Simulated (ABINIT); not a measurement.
The system is SiC (Moissanite 3C).

```
Si C
1.0
     0.00000    2.17900    2.17900
     2.17900    0.00000    2.17900
     2.17900    2.17900    0.00000
Si C
1 1
Direct
  0.00000 0.00000 0.00000
  0.75000 0.75000 0.75000
```

Base run:

| Item | Value |
| --- | --- |
| Program | ABINIT 10.8.3 (patched build) |
| Functional | OLYP |
| Potentials or basis | JTH PAW PBE v2.0 |
| Cutoff | 544 eV |
| k mesh | 10 × 10 × 10 |
| Occupations | fermi-dirac, width 0.05 eV |
| Spin | no spin polarisation |

Its results: band gap on the k mesh 1.43 eV, indirect (least direct gap 4.64 eV); pressure 0.5 GPa.

**Question.** After a change of settings the same cell gave: band gap on the k mesh 1.28 eV, indirect (least direct gap 4.48 eV); pressure 0.3 GPa. Which change was it?
A. functional from OLYP to rPW86PBE; potentials or basis from JTH PAW PBE v2.0 to PseudoDojo NC SR PBE v0.4.1 standard; cutoff from 544 eV to 1116 eV
B. functional from OLYP to WC; potentials or basis from JTH PAW PBE v2.0 to PseudoDojo NC SR PBEsol v0.4.1 standard; cutoff from 544 eV to 1116 eV
C. functional from OLYP to PW91
D. functional from OLYP to r2SCAN; potentials or basis from JTH PAW PBE v2.0 to unnamed-code NC PBE; cutoff from 544 eV to 1333 eV

**Answer.** B.

Caveats: the PAW data sets were made with another functional, which shifts forces and pressure a little (some runs); the potentials were made for another functional, which shifts forces and pressure (some runs).

Runs at the PBE level aren't shown here.

Wall time of the runs with 2 atoms in the input: OLYP band structure, 33 s; PW91 band structure, 37 s; WC band structure, 55 s; rPW86PBE band structure, 69 s; r2SCAN band structure, 12 min. They ran on one thread of Arm Neoverse V1. Launch command: `abinit run.abi > log 2>&1`. Each time covers all that its run computed. The hosts were shared with other jobs.
